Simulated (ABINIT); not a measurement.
Runs of ABINIT 10.8.3 (patched build) on LaTe2. The structure is tetragonal, space group P4/nmm (No. 129). The conventional cell has a = 4.556 Å, b = 4.556 Å, c = 9.176 Å, α = 90.00°, β = 90.00°, γ = 90.00°. La (site symmetry 4mm) is surrounded by 9 Te at 3.32 to 3.40 Å. Around Te (site symmetry 4mm) lie 5 La at 3.32 to 3.33 Å. Around Te (site symmetry -4m2) lie 4 Te at 3.22 Å and 4 La at 3.40 Å. 

```csv
level,potentials or basis,k mesh,cutoff (eV),fine-grid cutoff,gap on the mesh (eV),pressure (GPa),largest force (eV/Å)
LDA,JTH PAW LDA v2.0,5 × 5 × 2,680,1278.94 eV,none,-3.2,0.14
PBEsol,JTH PAW PBE v2.0,4 × 4 × 2,544,1088.46 eV,none,-1.9,0.15
LDA,JTH PAW LDA v2.0,4 × 4 × 2,680,1278.94 eV,none,(a),0.15
PBE,JTH PAW PBE v2.0,5 × 5 × 2,544,1088.46 eV,none,0.8,0.16
PBEsol,JTH PAW PBE v2.0,5 × 5 × 2,544,1088.46 eV,none,-1.9,0.14
PBE,JTH PAW PBE v2.0,4 × 4 × 2,544,1088.46 eV,none,0.8,0.17
```

Alike in all rows: task single point; no spin polarisation; cell as given; smearing fermi-dirac 0.05 eV.

Fill in the values left out.

(a) -3.3.

Caveats: the PAW data sets were made with another functional, which shifts forces and pressure a little (some runs).

A k mesh can miss the band edges, and the runs leave out spin-orbit coupling on La, Te.

A gap of «none» marks a metal or a gap under the smearing width.

Wall time of the runs with 6 atoms in the input: PBE single point (2 runs), 54 to 64 s each; PBEsol single point (2 runs), 62 to 74 s each; LDA single point (2 runs), 76 to 91 s each. They ran on one thread of Intel Xeon 6975P-C (Granite Rapids). Launch command: `abinit run.abi > log 2>&1`. Each time covers all that its run computed. The hosts were shared with other jobs, which can slow a run.
